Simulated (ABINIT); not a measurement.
# CeSb: single point with LDA

The system is CeSb.

```xyz
2
Lattice="0.0000 3.1995 3.1995 3.1995 0.0000 3.1995 3.1995 3.1995 0.0000" Properties=species:S:1:pos:R:3 pbc="T T T"
Ce    0.0000    0.0000    0.0000
Sb    3.1995    3.1995    3.1995
```

* Program: ABINIT 10.8.3 (patched build)
* Task: single point
* Functional: LDA
* Potentials or basis: HGH LDA semicore
* Cutoff: 653 eV
* k mesh: 5 × 5 × 5
* Occupations: fermi-dirac, width 0.05 eV
* Spin: collinear spin, ferromagnetic start
* Starting moments: [1.0, 0.0] μB

- Pressure: -10.3 GPa
- Band gap on the k mesh: none (metal or under the smearing width)
- Net moment: 0.00 μB per cell
- Valence electrons inside the program's atomic spheres: Ce 6.80; Sb 1.58

Levels at points of the mesh, in eV from the Fermi level:
Spin up:
| k point | band 5 | band 6 | band 7 | band 8 | band 9 | band 10 | band 11 | band 12 | band 13 | band 14 |
| --- | --- | --- | --- | --- | --- | --- | --- | --- | --- | --- |
| (0.00, 0.00, 0.00) | -10.18 | -0.52 | -0.52 | -0.52 | -0.25 | -0.25 | -0.25 | 0.00 | 0.00 | 2.76 |
Spin down:
```tsv
k point	band 5	band 6	band 7	band 8	band 9	band 10	band 11	band 12	band 13	band 14
(0.00, 0.00, 0.00)	-10.18	-0.52	-0.52	-0.52	-0.25	-0.25	-0.25	0.00	0.00	2.76
```

Run time: 36 s on 1 thread of Arm Neoverse V1, with other jobs on the host, peak memory 0.09 GiB.

Caveat: the magnetic or orbital state may not be the lowest; small starting moments can end in a higher magnetic state in this program; spin-orbit coupling is left out, which moves the levels of the heavy elements; HGH potentials are hard and often keep d shells in the core, so these values are rough; without U or exact exchange the f levels are misplaced, which can close gaps and shift moments and volumes. The state reached can hang on the start; a lower one may exist.
